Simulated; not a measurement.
## HgPd: changes ranked by their effect on the pressure

```xyz
2
Lattice="3.0300 0.0000 0.0000 0.0000 3.0300 0.0000 0.0000 0.0000 3.6920" Properties=species:S:1:pos:R:3 pbc="T T T"
Hg    0.0000    0.0000    0.0000
Pd    1.5150    1.5150    1.8460
```

Atoms are numbered in the order listed.

The geometry is COD entry 1537801, unchecked; take it as a test cell.

Spin polarisation is left out, and whether a magnetic state lies lower isn't shown here.

These are results of DFT, PBE, all-electron LAPW, scalar-relativistic, not measurements.

The runs use a Γ-centred 11×11×9 k mesh, Fermi–Dirac smearing of 0.05 eV, basis error target 0.5 meV/atom, no spin polarisation.

Spin–orbit coupling is off unless a change turns it on.

In this reference run the pressure is 8.2 GPa (positive in compression). Each change below is made alone, on the same k mesh, with fractional coordinates held unless an atom is moved; x, y and z are the Cartesian axes.

**Question.** Order the changes by the shift of the pressure, most negative first.
A. spin-orbit coupling on
B. functional lda
C. functional r2scan
D. volume scaled by 0.98
E. functional pbesol
F. x and y strained by +1 %, z held

**Answer.** B (-12.8 GPa), E (-8.2 GPa), C (-3.7 GPa), F (-3.0 GPa), A (-1.0 GPa), D (+3.4 GPa).

Time and hardware: 7 timed runs behind this (inputs of 2 atoms) took 18 s to 3.3 min of wall time each (median 54 s), on one thread of AMD EPYC 9R45 (Zen 5) or Intel Xeon Platinum 8259CL (Skylake/Cascade Lake), where recorded. Launch command: `dft run input.yaml --threads 1 --pin off --max-ram 2048MiB --backend cpu --events-out ev --progress --plain --runs-dir out`. Some hosts were shared, and the program was a development build.
